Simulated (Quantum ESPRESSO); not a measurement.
# TaSe2 under changes of volume

One of the cells (23.469 Å³/atom); the others are scaled copies at fixed shape and fractional positions:

```
CELL_PARAMETERS angstrom
3.50985 0.00000 0.00000
-1.75492 3.03962 0.00000
0.00000 0.00000 6.59960
ATOMIC_POSITIONS crystal
Ta 0.00000 0.00000 0.00000
Se 0.33333 0.66667 0.24661
Se 0.66667 0.33333 0.75339
```

The cell is a database's computed one.

* Program: Quantum ESPRESSO 7.5
* Functional: LDA
* Potentials or basis: GBRV 1.5 LDA
* Cutoff: 762 eV
* Density cutoff: 6095 eV
* k mesh: 9 × 9 × 4
* Occupations: fermi-dirac, width 0.05 eV
* Spin: no spin polarisation

| volume (Å³/atom) | energy over the lowest point (meV/atom) | pressure (GPa) |
| --- | --- | --- |
| 22.061 | 1.17 | 1.6 |
| 22.531 | 0.00 | -0.8 |
| 23.000 | ? | ? |
| 23.469 | 17.25 | -4.9 |
| 23.939 | 34.33 | -6.7 |
| 24.408 | 56.27 | -8.3 |
| 24.878 | 82.57 | -9.7 |

Q: What does the run at 23.000 Å³/atom give?

A: Energy over the lowest point 5.61 meV/atom; pressure -3.0 GPa.

Worked out: A Birch-Murnaghan fit of order 3 (a polynomial in V^(-2/3)) to the other rows has its minimum at 22.37 Å³/atom with B0 = V·E''(V) = 114 GPa and B' = 4.3 at fixed shape and positions, which overstates the stiffness. It gives 5.60 meV/atom at 23.000 Å³/atom, against the run's 5.61, and -dE/dV = -3.0 GPa, against -3.0.

Energies are extrapolated to zero smearing.

Time and hardware: 7 timed runs behind this (LDA single point; inputs of 3 atoms) needed 21 to 25 s of wall time each (median 23 s), on 2 MPI ranks of Intel Xeon 6975P-C (Granite Rapids). Launch command: `OMP_NUM_THREADS=1 mpirun -n 2 pw.x -nk 2 -in pw.in > pw.out`. The hosts were shared with other jobs.
